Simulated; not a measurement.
# Kick test of a cell of ScIn3

It was relaxed at this level from a cell as deposited in COD.

Computed with an electronic-structure code, DFT PBE, scalar-relativistic, plane waves, PAW. Cutoff 420 eV; k points 10×10×10 on the computed 4-atom cell (Γ-centred); Gaussian smearing, width 0.10 eV; no spin polarisation.

The cell below (4 atoms, space group Pm-3m (No. 221)) is relaxed within its symmetry.

```xyz
4
Lattice="4.5371 0.0000 0.0000 0.0000 4.5371 0.0000 0.0000 0.0000 4.5371" Properties=species:S:1:pos:R:3 pbc="T T T"
Sc    0.0000    0.0000    0.0000
In    0.0000    2.2685    2.2685
In    2.2685    0.0000    2.2685
In    2.2685    2.2685    0.0000
```

For the test a repeat of it with 8 atoms (edges 4.54, 4.54, 9.07 Å) was strained at random (σ = 1.5 % a component), the atoms were moved at random (σ = 0.05 Å), and all was relaxed again on a coarse 6×6×4 mesh (in the run’s order of axes) with 0.20 eV smearing, with no symmetry imposed.

Question: Is the structure stable against such a distortion?

Answer: It returns, within 1 meV/atom of the unmoved cell on that mesh and with the same symmetry when read at 0.1 Å (P-1 at 0.01 Å, so small strains and shifts remain). No instability shows in this cell; modes of other wave vectors, which need another repeat, aren't tested.

Wall time of the runs, where recorded: PBE single point (8 atoms), 17 s; PBE cell relaxation (2 runs, 4 to 8 atoms), 57 s to 4.8 min each. They ran on one thread of Intel Xeon at 2.7 GHz. Each time covers all that its run computed. The hosts were shared with other jobs. The program was a development build.
